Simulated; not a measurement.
Structure relaxation of WO₂

All numbers below come from DFT PBE, scalar-relativistic, plane waves, PAW. Cutoff 420 eV, Γ-centred k mesh, Gaussian smearing, no spin polarisation in the final step.

The start is a database structure of WO₂, space group P2_1/c (No. 14).

```
W O
1.0
     3.21256    0.00000    0.00000
     0.00000    4.83701    0.00000
    -3.17788    0.00000    4.80445
W O
2 4
Direct
  0.00000 0.50000 0.00000
  0.00000 0.00000 0.50000
  0.70766 0.69774 0.20405
  0.29234 0.19774 0.29595
  0.29234 0.30226 0.79595
  0.70766 0.80226 0.70405
```

Steps on the 6×4×4 mesh (6 atoms). 8 of 9 steps are shown, and the free energy counts from the last. Trial steps that were taken back and renewals of the plane-wave basis can be among the rows.

```csv
step,ΔF (meV/atom),V (Å³/atom),P (GPa),largest force component (eV/Å)
1,298.5,12.44,-18.80,0.291
2,175.8,11.74,-6.64,0.364
3,78.3,11.42,-1.31,0.343
4,7.8,11.24,0.21,0.029
5,1.1,11.24,-0.45,0.042
6,0.8,11.22,-0.03,0.004
7,0.0,11.22,-0.01,0.004
9,0.0,11.21,0.01,0.000
```

A final relaxation ran on a 8×8×14 mesh. The relaxed crystal, P4_2/mnm (No. 136):

```cif
data_structure
_symmetry_space_group_name_H-M 'P4_2/mnm'
_symmetry_Int_Tables_number 136
_cell_length_a 4.9968
_cell_length_b 4.9968
_cell_length_c 2.6998
_cell_angle_alpha 90.000
_cell_angle_beta 90.000
_cell_angle_gamma 90.000
_cell_volume 67.41
loop_
_atom_site_label
_atom_site_type_symbol
_atom_site_symmetry_multiplicity
_atom_site_Wyckoff_symbol
_atom_site_fract_x
_atom_site_fract_y
_atom_site_fract_z
_atom_site_occupancy
W1 W 2 b 0.50000 0.50000 0.00000 1
O1 O 4 g 0.71951 0.71951 0.50000 1
```

```yaml
Volume_per_atom: 11.23 Å³
Density: 10.63 g/cm³
Energy_over_the_elements: -1.85 eV/atom
Gap_on_the_8×8×14_mesh: 0 eV (a metal)
```

The zero of energy is the elements' standard structures at the same level (O₂ as a molecule); no fitted shifts are applied.

The final run used a 8×8×14 mesh on its 6-atom cell and 0.10 eV smearing. For metals, differences of a few meV/atom aren't resolved. Spin–orbit coupling is left out.

Symmetry constrained the relaxation, so the result can be a saddle point.

Cost: 4 runs of about 2.4 core-minutes in all, on Intel Xeon Platinum 8259CL (Skylake/Cascade Lake) (shared hosts).